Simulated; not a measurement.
# La2Co4Si3Ge (P4mm): the equilibrium volume, part 2 of 2

At what volume is La2Co4Si3Ge (P4mm) free of pressure?

DFT PBE, scalar-relativistic, plane waves, PAW. Earlier steps stand in the parts before.

## 3. Full relaxation

Contents of input.yaml:

```yaml
crystal:
  lattice:
    - [3.966468488, 0.0, 0.0]
    - [0.0, 3.966468488, 0.0]
    - [0.0, 0.0, 10.2703004824]
  atoms:
    - { symbol: Co, position: [0.0, 0.5, 0.2567932162] }
    - { symbol: Co, position: [0.5, 0.0, 0.7478558733] }
    - { symbol: Co, position: [0.5, 0.0, 0.2567932162] }
    - { symbol: Co, position: [0.0, 0.5, 0.7478558733] }
    - { symbol: La, position: [0.0, 0.0, 0.9970362054] }
    - { symbol: La, position: [0.5, 0.5, 0.5011944882] }
    - { symbol: Ge, position: [0.5, 0.5, 0.1304576083] }
    - { symbol: Si, position: [0.0, 0.0, 0.6330948756] }
    - { symbol: Si, position: [0.0, 0.0, 0.3689288469] }
    - { symbol: Si, position: [0.5, 0.5, 0.8599887965] }
basis:
  ecutwfc: 420
kpoints:
  mp_grid: { grid: [8, 8, 4] }
hamiltonian:
  xc: pbe
scf:
  occupations: { method: gaussian, width: 0.05 }
output:
  forces: true
  stress: true
  eigenvalues: true
relax:
  adjacent_minimum: "off"
  f_tol: 0.01
  max_steps: 50
  cell: { stress_tol: 0.1 }
```

Launch:

```console
$ dft run input.yaml --threads 8 --pin off --max-ram 14336MiB --backend cpu --events-out ev --progress --plain --runs-dir out
```

What it wrote:

```text
Warning: RAYON_NUM_THREADS=8 ignored (pool sized by the plan → 8); use --threads N
Engine: dft, aarch64-unknown-linux-gnu
Pseudopotentials: kind: paw
Pseudopotential: Co, paw, valence charge 17, recommended cutoff 420 eV (normal), Co.paw
Pseudopotential: La, paw, valence charge 11, recommended cutoff 420 eV (normal), La.paw
Pseudopotential: Ge, paw, valence charge 14, recommended cutoff 420 eV (normal), Ge.paw
Pseudopotential: Si, paw, valence charge 4, recommended cutoff 420 eV (normal), Si.paw
Functional definition: PBE
  parameter kappa = 0.804
  parameter beta = 0.06672455060314922
  exchange = pbe_x(kappa = kappa, mu = beta*pi^2/3)
  correlation = pbe_c(beta = beta)
Crystal: 10 atoms, lattice volume = 161.581 Å³
Basis set: ecut = 420 eV, 3195 PW (Γ), exchange–correlation on 54×54×144 points (8 copies of the dense FFT grid, shifted against one another)
Bands: 70, of which v1, the nominal top of the filled ones, is band 58 counted from 1 (57 counted from 0)
Symmetry: 8 space group operations
Space group: P4mm (ITA 99), of the structure as read, at distance tolerance 5.4e-5 Å
k-points: 45 of 256 (time reversal used)
Non-local potential: Co, projectors of the file, l = 0: 3, l = 1: 2, l = 2: 3, l = 3: 1
Non-local potential: La, projectors of the file, l = 0: 3, l = 1: 2, l = 2: 2, l = 3: 3
Non-local potential: Ge, projectors of the file, l = 0: 2, l = 1: 2, l = 2: 3, l = 3: 1
Non-local potential: Si, projectors of the file, l = 0: 2, l = 1: 2, l = 2: 2
PAW form: soft (Blöchl's): semilocal exchange-correlation on the pseudo side does not see the compensation charge
PAW one-centre angular grid: Co, 590 points (default); XC on 64 Gauss nodes
PAW one-centre angular grid: La, 590 points (default); XC on 64 Gauss nodes
PAW one-centre angular grid: Ge, 590 points (default); XC on 64 Gauss nodes
PAW one-centre angular grid: Si, 110 points (default); XC on 64 Gauss nodes
Initial density: superposition of atomic densities (neutral atoms: chi_scale 0, normalization atom), corrected by the library's trained network
Initial wavefunctions: pseudopotential atomic-orbital guess
Functional: x = pbe(κ = 0.804, μ = 0.2195149727645171), c = pbe(β = 0.06672455060314922)
SCF iter   1: F=—  HF=-39214.062899 eV  |F-HF|=—  |Δ(HF+E_count)|=         —  Δρ=8.57e-3  dr2=2.26e-1  ethr=1.77e-3  ⟨swp⟩=6.2  Hψ=12911  notcnv=0  defer=29
preconditioner: auto → Kerker (q_TF=auto, 2.582 Å⁻¹)  [metal: Δε(μ)=0.055 eV  Ē_g=9.223 eV  σ=0.050 eV  W_gap=0.49  n_scr=56 (ndim 8)  ℏωp=26.1 eV  f_vac=0.000  D(μ)=4.15/eV (n_scr^D=26)]
SCF iter   2: F=—  HF=-39214.055989 eV  |F-HF|=—  |Δ(HF+E_count)|=   6.91e-3  Δρ=2.99e-3  dr2=5.97e-2  ethr=1.95e-4  ⟨swp⟩=2.0  Hψ=5788  notcnv=0  defer=207
SCF iter   3: F=—  HF=-39214.053053 eV  |F-HF|=—  |Δ(HF+E_count)|=   2.94e-3  Δρ=7.47e-4  dr2=6.76e-3  ethr=5.15e-5  ⟨swp⟩=1.5  Hψ=2984  notcnv=0  defer=207
SCF iter   4: F=—  HF=-39214.052661 eV  |F-HF|=—  |Δ(HF+E_count)|=   3.92e-4  Δρ=3.97e-4  dr2=2.42e-4  ethr=5.82e-6  ⟨swp⟩=2.1  Hψ=4777  notcnv=0  defer=207
SCF iter   5: F=—  HF=-39214.052621 eV  |F-HF|=—  |Δ(HF+E_count)|=   4.02e-5  Δρ=2.31e-4  dr2=1.09e-4  ethr=2.09e-7  ⟨swp⟩=2.0  Hψ=4942  notcnv=0  defer=207
SCF iter   6: F=—  HF=-39214.052604 eV  |F-HF|=—  |Δ(HF+E_count)|=   1.63e-5  Δρ=8.99e-5  dr2=1.97e-5  ethr=9.39e-8  ⟨swp⟩=2.0  Hψ=4577  notcnv=0  defer=207
SCF iter   7: F=—  HF=-39214.052606 eV  |F-HF|=—  |Δ(HF+E_count)|=   2.15e-6  Δρ=3.65e-5  dr2=2.40e-6  ethr=1.70e-8  ⟨swp⟩=2.0  Hψ=4332  notcnv=0  defer=208
SCF iter   8: F=—  HF=-39214.052606 eV  |F-HF|=—  |Δ(HF+E_count)|=   5.18e-7  Δρ=2.14e-5  dr2=8.97e-7  ethr=2.07e-9  ⟨swp⟩=2.0  Hψ=4044  notcnv=0  defer=208
SCF iter   9: F=-39214.052606 eV  HF=-39214.052606 eV  |F-HF|=4.68e-8  |Δ(HF+E_count)|=   2.99e-8  Δρ=4.34e-6  dr2=4.95e-8  ethr=8.62e-11  ⟨swp⟩=11.0  Hψ=15299  notcnv=0
SCF 1 converged in 9 iterations: F = -39214.052606 eV  dr2 = 4.95e-8
relax step   1: F+E_penalty+E_count = -39214.05260589 eV  Δ(F+E_penalty+E_count) = +0.000e0 eV  max|allowed force component| = 3.200e-1 eV/Å  Δτ_max = 0.0000 Å  P = +1.377 GPa  Ω = 161.581 Å³  (9 SCF iters, dr2 threshold 1.00e-7 eV, accepted)
Crystal: 10 atoms, lattice volume = 165.422 Å³
Basis set: ecut = 420 eV, 3259 PW (Γ), exchange–correlation on 54×54×144 points (8 copies of the dense FFT grid, shifted against one another)
Initial density: handed on by an earlier stage of this run
Initial wavefunctions: those handed on with the density
iter 1 solved again at ethr=3.19e-4 eV; its pass at ethr=3.10e-3 eV (dr2=3.70e-1 eV) is discarded
SCF iter   1: F=—  HF=-39214.100721 eV  |F-HF|=—  |Δ(HF+E_count)|=         —  Δρ=1.39e-2  dr2=3.76e-1  ethr=3.19e-4  ⟨swp⟩=2.3  Hψ=15415  notcnv=0
preconditioner: auto → Kerker (q_TF=auto, 2.572 Å⁻¹)  [metal: Δε(μ)=0.025 eV  Ē_g=9.210 eV  σ=0.050 eV  W_gap=0.27  n_scr=56 (ndim 8)  ℏωp=25.8 eV  f_vac=0.000  D(μ)=7.37/eV (n_scr^D=56)]
SCF iter   2: F=—  HF=-39214.083493 eV  |F-HF|=—  |Δ(HF+E_count)|=   1.72e-2  Δρ=4.02e-3  dr2=5.84e-2  ethr=3.19e-4  ⟨swp⟩=2.8  Hψ=3975  notcnv=0
SCF iter   3: F=—  HF=-39214.079945 eV  |F-HF|=—  |Δ(HF+E_count)|=   3.55e-3  Δρ=9.04e-4  dr2=6.67e-3  ethr=5.03e-5  ⟨swp⟩=1.8  Hψ=3532  notcnv=0
SCF iter   4: F=—  HF=-39214.079775 eV  |F-HF|=—  |Δ(HF+E_count)|=   1.70e-4  Δρ=4.94e-4  dr2=4.57e-4  ethr=5.75e-6  ⟨swp⟩=2.2  Hψ=4414  notcnv=0
SCF iter   5: F=—  HF=-39214.079730 eV  |F-HF|=—  |Δ(HF+E_count)|=   4.43e-5  Δρ=1.40e-4  dr2=4.00e-5  ethr=3.94e-7  ⟨swp⟩=2.1  Hψ=5234  notcnv=0
SCF iter   6: F=—  HF=-39214.079717 eV  |F-HF|=—  |Δ(HF+E_count)|=   1.38e-5  Δρ=7.81e-5  dr2=1.41e-5  ethr=3.45e-8  ⟨swp⟩=2.1  Hψ=4651  notcnv=0
SCF iter   7: F=—  HF=-39214.079717 eV  |F-HF|=—  |Δ(HF+E_count)|=   8.73e-8  Δρ=2.74e-5  dr2=1.20e-6  ethr=1.21e-8  ⟨swp⟩=2.2  Hψ=5525  notcnv=0
SCF iter   8: F=-39214.079716 eV  HF=-39214.079717 eV  |F-HF|=1.21e-7  |Δ(HF+E_count)|=   1.30e-7  Δρ=8.99e-6  dr2=1.73e-7  ethr=8.62e-10  ⟨swp⟩=9.7  Hψ=14826  notcnv=0
SCF 2 converged in 8 iterations: F = -39214.079716 eV  dr2 = 1.73e-7
relax step   2: F+E_penalty+E_count = -39214.07971639 eV  Δ(F+E_penalty+E_count) = -2.711e-2 eV  max|allowed force component| = 6.052e-2 eV/Å  Δτ_max = 0.0366 Å  P = -1.071 GPa  Ω = 165.422 Å³  energy of the carried Pulay correction = -1.350e-3 eV  (8 SCF iters, dr2 threshold 1.00e-6 eV, accepted)
Crystal: 10 atoms, lattice volume = 164.363 Å³
Basis set: ecut = 420 eV, 3243 PW (Γ), exchange–correlation on 54×54×144 points (8 copies of the dense FFT grid, shifted against one another)
iter 1 solved again at ethr=6.31e-6 eV; its pass at ethr=3.10e-3 eV (dr2=7.32e-3 eV) is discarded
SCF iter   1: F=—  HF=-39214.084783 eV  |F-HF|=—  |Δ(HF+E_count)|=         —  Δρ=2.41e-3  dr2=8.37e-3  ethr=6.31e-6  ⟨swp⟩=2.9  Hψ=15358  notcnv=0
preconditioner: auto → Kerker (q_TF=auto, 2.574 Å⁻¹)  [metal: Δε(μ)=0.007 eV  Ē_g=9.196 eV  σ=0.050 eV  W_gap=0.08  n_scr=56 (ndim 8)  ℏωp=25.9 eV  f_vac=0.000  D(μ)=6.55/eV (n_scr^D=56)]
SCF iter   2: F=—  HF=-39214.084185 eV  |F-HF|=—  |Δ(HF+E_count)|=   5.98e-4  Δρ=6.31e-4  dr2=9.39e-4  ethr=6.31e-6  ⟨swp⟩=1.1  Hψ=3155  notcnv=0
SCF iter   3: F=—  HF=-39214.084129 eV  |F-HF|=—  |Δ(HF+E_count)|=   5.58e-5  Δρ=1.48e-4  dr2=1.07e-4  ethr=8.09e-7  ⟨swp⟩=1.8  Hψ=3590  notcnv=0
SCF iter   4: F=—  HF=-39214.084129 eV  |F-HF|=—  |Δ(HF+E_count)|=   3.55e-7  Δρ=7.88e-5  dr2=1.91e-5  ethr=9.22e-8  ⟨swp⟩=2.0  Hψ=5358  notcnv=0
SCF iter   5: F=—  HF=-39214.084128 eV  |F-HF|=—  |Δ(HF+E_count)|=   1.27e-6  Δρ=3.01e-5  dr2=9.44e-7  ethr=1.64e-8  ⟨swp⟩=2.0  Hψ=3519  notcnv=0
SCF iter   6: F=-39214.084127 eV  HF=-39214.084127 eV  |F-HF|=3.75e-7  |Δ(HF+E_count)|=   3.92e-7  Δρ=1.56e-5  dr2=5.29e-7  ethr=8.14e-10  ⟨swp⟩=8.8  Hψ=15050  notcnv=0
SCF 3 converged in 6 iterations: F = -39214.084127 eV  dr2 = 5.29e-7
relax step   3: F+E_penalty+E_count = -39214.08412674 eV  Δ(F+E_penalty+E_count) = -4.410e-3 eV  max|allowed force component| = 6.965e-2 eV/Å  Δτ_max = 0.0088 Å  P = -0.342 GPa  Ω = 164.363 Å³  energy of the carried Pulay correction = -9.807e-4 eV  (6 SCF iters, dr2 threshold 1.00e-6 eV, accepted)
[... 12 lines left out ...]
relax step   4: F+E_penalty+E_count = -39214.08496591 eV  Δ(F+E_penalty+E_count) = -8.392e-4 eV  max|allowed force component| = 3.533e-2 eV/Å  Δτ_max = 0.0093 Å  P = +0.082 GPa  Ω = 164.000 Å³  energy of the carried Pulay correction = -8.538e-4 eV  (6 SCF iters, dr2 threshold 3.48e-7 eV, accepted)
[... 10 lines left out ...]
relax step   5: F+E_penalty+E_count = -39214.08515353 eV  Δ(F+E_penalty+E_count) = -1.876e-4 eV  max|allowed force component| = 2.902e-3 eV/Å  Δτ_max = 0.0038 Å  P = -0.001 GPa  Ω = 164.085 Å³  energy of the carried Pulay correction = -8.837e-4 eV  (6 SCF iters, dr2 threshold 7.80e-8 eV, accepted)
Initial wavefunctions: pseudopotential atomic-orbital guess (no wavefunctions were taken with the density)
iter 1 solved again at ethr=5.14e-7 eV; its pass at ethr=3.10e-3 eV (dr2=5.96e-4 eV) is discarded
SCF iter   1: F=—  HF=-39214.085486 eV  |F-HF|=—  |Δ(HF+E_count)|=         —  Δρ=3.12e-4  dr2=3.93e-6  ethr=5.14e-7  ⟨swp⟩=3.8  Hψ=22189  notcnv=0
preconditioner: auto → Kerker (q_TF=auto, 2.575 Å⁻¹)  [metal: Δε(μ)=0.012 eV  Ē_g=9.208 eV  σ=0.050 eV  W_gap=0.13  n_scr=56 (ndim 8)  ℏωp=25.9 eV  f_vac=0.000  D(μ)=6.64/eV (n_scr^D=56)]
SCF iter   2: F=—  HF=-39214.085942 eV  |F-HF|=—  |Δ(HF+E_count)|=   4.56e-4  Δρ=1.61e-4  dr2=1.72e-6  ethr=3.39e-9  ⟨swp⟩=2.0  Hψ=5482  notcnv=0
SCF iter   3: F=—  HF=-39214.086101 eV  |F-HF|=—  |Δ(HF+E_count)|=   1.59e-4  Δρ=1.32e-5  dr2=1.52e-7  ethr=1.49e-9  ⟨swp⟩=1.4  Hψ=3242  notcnv=0
SCF iter   4: F=—  HF=-39214.086101 eV  |F-HF|=—  |Δ(HF+E_count)|=   3.17e-8  Δρ=2.89e-6  dr2=5.17e-9  ethr=1.31e-10  ⟨swp⟩=2.0  Hψ=5547  notcnv=0
SCF iter   5: F=—  HF=-39214.086101 eV  |F-HF|=—  |Δ(HF+E_count)|=   7.79e-9  Δρ=1.71e-6  dr2=2.75e-9  ethr=4.46e-12  ⟨swp⟩=2.2  Hψ=5797  notcnv=0
SCF iter   6: F=—  HF=-39214.086101 eV  |F-HF|=—  |Δ(HF+E_count)|=   8.21e-9  Δρ=6.91e-7  dr2=6.71e-10  ethr=2.37e-12  ⟨swp⟩=2.0  Hψ=3712  notcnv=0
SCF iter   7: F=-39214.086101 eV  HF=-39214.086101 eV  |F-HF|=2.91e-11  |Δ(HF+E_count)|=  1.53e-10  Δρ=8.90e-8  dr2=2.99e-11  ethr=1.00e-12  ⟨swp⟩=5.9  Hψ=12139  notcnv=0
SCF 6 converged in 7 iterations: F = -39214.086101 eV  dr2 = 2.99e-11
relax step   6: F+E_penalty+E_count = -39214.08610117 eV  Δ(F+E_penalty+E_count) = -9.476e-4 eV  max|allowed force component| = 3.021e-3 eV/Å  Δτ_max = 0.0000 Å  P = +0.008 GPa  Ω = 164.085 Å³  stress off target by 1.87e-2 GPa  SCF on the basis re-selected at this cell (its energy is not comparable with the rows above)  (7 SCF iters)
basis re-selected at this cell: Δ(F+E_penalty+E_count) = -9.476e-4 eV, ΔP = +0.009 GPa vs the last step (what re-selecting the basis moved, of the pressure what is left beyond the Pulay correction that the steps carried, after the strain that the cell walked since its last selection, with what the two solves' SCF thresholds leave and, on support functions, any second-order correction that the steps lacked; it is no measure of the basis error at this ecutwfc). This SCF's stress stands 1.87e-2 GPa from its target on what of the cell is left free (relax.cell.stress_tol is 1.00e-1 GPa) and its largest allowed force component is 3.02e-3 eV/Å (relax.f_tol is 1.00e-2 eV/Å): within both
SCF converged after 7 iterations
Free energy (F): -39214.086101 eV
Harris-Foulkes:  -39214.086101 eV  (|F-HF|=2.91e-11)
Internal energy: -39214.077803 eV  (E = F + TS)
E sigma→0 (E₀):  -39214.081952 eV
Entropy (-TS):   -0.008298 eV (-0.830 meV/atom)
Fermi energy:    13.737363 eV
--- Per-component energies (eV) ---
  E_band       = -1294.404008
  E_kinetic    = 2449.311470
  E_local      = -19937.035344  (includes V_loc(G=0)·N_el)
  E_nonlocal   = 2505.840951
  E_hartree    = 8714.279344
  E_xc         = -1163.301384
  E_vxc        = -1330.801586  (∫ρ·V_xc dr)
  E_paw        = -20455.480005  (= ΣΔE_a)
  E_vpaw       = -2410.278999  (= ΣTr[D̂ρ^β])
  E_aug_tail   = 0.000680  (compensation charges beyond the density's cutoff)
  E_ewald      = -11327.693515
  E_smearing   = -0.008298  (= −TS)
  E_closure    = 0.000000  (closes the sum)
  Σ components = -39214.086101   (vs F -39214.086101, Δ=0.00e0)
--- Forces (eV/Å), atoms counted from 1 ---
  atom   1  Co     0.00000000     0.00000000    -0.00105511
  atom   2  Co    -0.00000000    -0.00000000    -0.00062357
  atom   3  Co    -0.00000000    -0.00000000    -0.00105511
  atom   4  Co     0.00000000     0.00000000    -0.00062357
  atom   5  La    -0.00000000     0.00000000    -0.00034211
  atom   6  La    -0.00000000     0.00000000    -0.00061283
  atom   7  Ge    -0.00000000     0.00000000     0.00302119
  atom   8  Si    -0.00000000     0.00000000     0.00032010
  atom   9  Si     0.00000000    -0.00000000    -0.00078846
  atom  10  Si     0.00000000    -0.00000000     0.00176112
  max |Σ_I F_I| component: 1.65e-6 eV/Å
--- Stress (GPa, compression-positive) ---
        0.002147      -0.000000      -0.000000
       -0.000000       0.002147      -0.000000
       -0.000000      -0.000000       0.018661
  P = ⅓ Tr σ = 0.0077 GPa (0.077 kbar)
--- Band table (eV; the first three rows and the last of 45) ---
  k-point 0: bands = ["-81.1006", "-81.0937", "-81.0246", "-81.0178", "-44.4811", "-44.4811", "-44.4375", "-44.4375", "-44.4019", "-44.4019", "-44.3589", "-44.3589", "-44.2724", "-44.2639", "-44.2141", "-44.2055", "-18.3619", "-18.1883", "-10.3727", "-10.3727", "-10.3646", "-10.3406", "-10.3225", "-2.3275", "-2.1303", "-2.0092", "-2.0092", "-1.8532", "-1.8532", "3.2303", "4.5524", "4.9709", "6.8438", "8.5124", "9.5778", "10.6137", "10.6137", "10.8885", "10.8885", "10.9575", "11.1185", "11.2559", "11.5342", "11.5476", "11.5703", "11.5703", "11.7332", "11.7332", "12.4075", "12.7034", "12.7769", "12.9143", "12.9143", "12.9335", "13.1941", "13.4490", "13.4697", "13.4697", "13.5257", "13.8418", "14.4757", "15.5019", "15.5019", "15.6429", "15.8642", "16.0030", "16.1597", "16.1597", "16.3667", "16.5291"]
  k-point 1: bands = ["-81.1005", "-81.0937", "-81.0246", "-81.0177", "-44.4811", "-44.4811", "-44.4375", "-44.4375", "-44.4019", "-44.4019", "-44.3589", "-44.3589", "-44.2724", "-44.2639", "-44.2141", "-44.2055", "-18.3619", "-18.1883", "-10.3727", "-10.3727", "-10.3646", "-10.3406", "-10.3225", "-2.3152", "-2.1444", "-2.0092", "-2.0092", "-1.8532", "-1.8532", "3.3359", "4.1798", "5.3771", "6.5630", "8.8122", "9.5448", "10.6421", "10.6421", "10.8418", "10.8418", "10.9578", "11.1182", "11.2056", "11.4401", "11.5812", "11.5812", "11.6195", "11.7419", "11.7419", "12.1737", "12.7830", "12.7990", "12.9416", "12.9835", "12.9835", "13.3800", "13.3800", "13.4490", "13.4629", "13.4876", "13.5257", "14.3247", "15.5730", "15.5730", "15.8824", "15.9963", "16.0042", "16.0122", "16.0122", "16.3674", "16.5140"]
  k-point 2: bands = ["-81.1005", "-81.0937", "-81.0246", "-81.0177", "-44.4811", "-44.4811", "-44.4375", "-44.4375", "-44.4019", "-44.4019", "-44.3589", "-44.3589", "-44.2724", "-44.2639", "-44.2141", "-44.2055", "-18.3619", "-18.1883", "-10.3727", "-10.3727", "-10.3646", "-10.3406", "-10.3225", "-2.3006", "-2.1609", "-2.0092", "-2.0092", "-1.8532", "-1.8532", "3.5296", "3.8488", "5.8100", "6.1557", "9.2767", "9.3224", "10.6929", "10.6929", "10.7739", "10.7739", "10.9580", "11.1180", "11.1665", "11.3284", "11.5907", "11.5907", "11.7504", "11.7504", "11.7761", "11.9121", "12.8046", "12.9440", "13.0000", "13.0708", "13.1309", "13.1309", "13.2129", "13.2129", "13.4490", "13.5257", "13.8962", "13.9751", "15.7403", "15.7403", "15.7902", "15.7902", "15.9021", "15.9875", "16.2745", "16.3681", "16.4799"]
  k-point 44: bands = ["-81.0971", "-81.0971", "-81.0211", "-81.0211", "-44.4914", "-44.4786", "-44.4409", "-44.4283", "-44.4115", "-44.4004", "-44.3611", "-44.3504", "-44.2680", "-44.2680", "-44.2096", "-44.2096", "-18.2888", "-18.1141", "-10.3773", "-10.3773", "-10.3605", "-10.3314", "-10.3247", "-2.4726", "-2.4726", "-2.3266", "-2.3266", "-2.0686", "-1.9339", "4.7272", "5.2431", "6.4364", "6.8238", "8.7404", "8.7404", "8.8811", "8.8811", "10.7959", "10.9246", "11.1950", "11.2227", "11.3629", "11.3629", "11.4366", "11.4366", "11.8637", "11.8637", "11.9321", "11.9321", "12.0007", "12.0913", "12.6605", "12.6804", "12.7324", "12.8439", "12.9132", "12.9132", "12.9442", "12.9442", "13.8831", "13.8831", "13.9659", "13.9659", "14.9809", "15.3168", "16.1839", "16.1839", "16.3450", "16.3450", "16.4133"]
--- Relaxed structure (5 steps of the walk, 5 accepted, 1 SCFs on fresh bases) ---
  F+E_penalty+E_count = -39214.08610117 eV   max|allowed force component| = 3.021e-3 eV/Å   (the final SCF, on the basis selected at the relaxed cell)
  cell:  # Å, volume = 164.0855 Å³
    - [3.992190014318926, 0.0, 2.8050725657468145e-34]
    - [0.0, 3.992190014318926, 0.0]
    - [7.263120383362168e-34, 0.0, 10.295507869800936]
  atoms:
    - { symbol: Co, position: [2.59163815602381e-34, 0.49999999999999994, 0.2563040230085713] }
    - { symbol: Co, position: [0.49999999999999994, 0.0, 0.7485398586403218] }
    - { symbol: Co, position: [0.49999999999999994, 0.0, 0.2563040230085713] }
    - { symbol: Co, position: [-1.5355607809696113e-34, 0.49999999999999994, 0.7485398586403218] }
    - { symbol: La, position: [-5.644551487358652e-35, 0.0, 0.9964730693991446] }
    - { symbol: La, position: [0.49999999999999994, 0.49999999999999994, 0.5014293242953958] }
    - { symbol: Ge, position: [0.49999999999999994, 0.49999999999999994, 0.13317523930188255] }
    - { symbol: Si, position: [-2.263890005144921e-34, 0.0, 0.6371805741486122] }
    - { symbol: Si, position: [2.5916381560238106e-34, 0.0, 0.36510121302031423] }
    - { symbol: Si, position: [0.49999999999999994, 0.49999999999999994, 0.856951816436864] }
```

Run time: 70 s. Hardware: 8 threads of Arm Neoverse V1, shared host; peak memory 1.1 GiB.

How the relaxation went:

```
step  energy from step 1 (meV/atom)  largest force component (eV/Å)  pressure (GPa)  volume (Å³/atom)
   1                            0.0                           0.320            1.38            16.158
   2                           -2.7                           0.061           -1.07            16.542
   3                           -3.2                           0.070           -0.34            16.436
   4                           -3.2                           0.035            0.08            16.400
   5                           -3.3                           0.003            0.00            16.409
   6                           -3.3                           0.003            0.01            16.409
```

Step 1 is the start. Step 6 repeats the geometry before it on a plane-wave basis chosen anew for the final cell, which shifts the energy by -0.1 meV/atom. The run keeps the 8 symmetry operations that it found, so it can't reach a distortion that breaks them.

This gives: volume 16.409 Å³/atom, pressure 0.01 GPa, a metal on this mesh.

## 4. The cell, before and after

The cell before and after:

| cell as typed | before | after | change |
| --- | --- | --- | --- |
| a (Å) | 3.966 | 3.992 | +0.6 % |
| b (Å) | 3.966 | 3.992 | +0.6 % |
| c (Å) | 10.270 | 10.296 | +0.2 % |
| volume (Å³/atom) | 16.158 | 16.409 | +1.5 % |
| shortest distance (Å) | 2.293 | 2.287 | -0.3 % |
| space group | P4mm | P4mm | same |

## 5. Summary of results

The summary covers parts 1 to 2. Changes of volume or cell count from the first structure of part 1.

```
         quantity                                                                       value
           volume                                                              16.409 Å³/atom
         pressure                                                                    0.01 GPa
conventional cell  a = 3.992 Å, b = 3.992 Å, c = 10.296 Å, α = 90.00°, β = 90.00°, γ = 90.00°
  gap on the mesh                                                                none (metal)
```

In words: Over the 2 runs shown the cell moved from 16.16 to 16.41 Å³/atom, a change of +1.5 %, where the pressure is zero within 0.01 GPa. Spin polarisation wasn't allowed in this run.
